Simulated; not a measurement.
ZrO₂ (P4_2/mnm), random displacements

Level of theory: DFT r2SCAN, scalar-relativistic, plane waves, PAW. Cutoff 500 eV, Γ-centred 6×6×8 k-points, Gaussian smearing of 0.05 eV. No spin polarisation. Energies are free energies at this smearing, counted from the undisturbed cell; pressure is positive in compression.

Reference structure (as given, not relaxed at this level; this rutile-type form isn't the usual structure):

```
Zr O
1.0
     4.86771    0.00000    0.00000
     0.00000    4.86771    0.00000
     0.00000    0.00000    3.25880
Zr O
2 4
Direct
  0.00000 0.00000 0.00000
  0.50000 0.50000 0.50000
  0.69440 0.30560 0.00000
  0.19440 0.19440 0.50000
  0.80560 0.80560 0.50000
  0.30560 0.69440 0.00000
```

The atoms are displaced (Å, in the unstrained cell):

| atom | ux | uy | uz |
| --- | --- | --- | --- |
| Zr1 | 0.111 | 0.040 | -0.163 |
| Zr2 | -0.068 | -0.073 | -0.263 |
| O3 | 0.035 | -0.043 | 0.220 |
| O4 | -0.127 | -0.105 | -0.129 |
| O5 | -0.175 | -0.011 | 0.206 |
| O6 | 0.225 | 0.192 | 0.129 |

Strain (Voigt, engineering shear): (-0.0065, 0.0081, -0.0075, 0.0013, 0.0111, -0.0228).

**Question.** What are the energy change, the stress and the forces?

**Answer.** ΔE = 364.2 meV/atom; stress (xx, yy, zz, yz, xz, xy; compression positive) (10.53, 10.84, 27.18, 0.26, -4.27, -0.96) GPa; gap on the mesh 3.87 eV.
```tsv
atom	Fx (eV/Å)	Fy	Fz
Zr1	-3.29	-3.35	0.50
Zr2	0.54	2.19	4.83
O3	1.61	-1.65	-3.24
O4	2.17	2.83	0.57
O5	1.62	-0.28	-0.54
O6	-2.65	0.25	-2.12
```

Cost: 1 run of about 1.4 core-minutes, on Arm Neoverse V2 (shared hosts).